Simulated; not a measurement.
LDA, PBE, PBEsol and r²SCAN on LiF

```
Li F
1.0
     0.00000    2.01400    2.01400
     2.01400    0.00000    2.01400
     2.01400    2.01400    0.00000
Li F
1 1
Direct
  0.00000 0.00000 0.00000
  0.50000 0.50000 0.50000
```

Atom numbers follow the list: Li1, F2.

The cell is COD entry 1010990, as deposited and not checked against the literature; nothing was relaxed.

One fixed cell is solved with several functionals by full-potential LAPW, scalar-relativistically. A positive pressure means that the functional wants a larger cell.

Settings: a Γ-centred 10×10×10 k mesh, Fermi–Dirac smearing of 0.03 eV, basis error target 0.25 meV/atom, no spin polarisation.

Problem. One of the runs gave P (GPa) = -1.20, gap over the k mesh and a high-symmetry path (eV) = 8.90, lowest level at Γ above −25 eV, from the valence-band top or, without a gap, the Fermi level (eV) = -19.86. Which setting was it?
A. r²SCAN
B. PBE
C. PBEsol
D. LDA

Solution. C. The full set:
```json
{"setting": "PBE", "P (GPa)": "2.01", "gap over the k mesh and a high-symmetry path (eV)": "9.07", "lowest level at Γ above −25 eV, from the valence-band top or, without a gap, the Fermi level (eV)": "-19.97"}
{"setting": "LDA", "P (GPa)": "-6.39", "gap over the k mesh and a high-symmetry path (eV)": "8.82", "lowest level at Γ above −25 eV, from the valence-band top or, without a gap, the Fermi level (eV)": "-19.58"}
{"setting": "PBEsol", "P (GPa)": "-1.20", "gap over the k mesh and a high-symmetry path (eV)": "8.90", "lowest level at Γ above −25 eV, from the valence-band top or, without a gap, the Fermi level (eV)": "-19.86"}
{"setting": "r²SCAN", "P (GPa)": "-2.10", "gap over the k mesh and a high-symmetry path (eV)": "10.06", "lowest level at Γ above −25 eV, from the valence-band top or, without a gap, the Fermi level (eV)": "-21.11"}
```

Timing: 4 timed runs behind this (inputs of 2 atoms) needed 4.6 to 10 s of wall time each, on one thread (processor not recorded). The program was a development build.
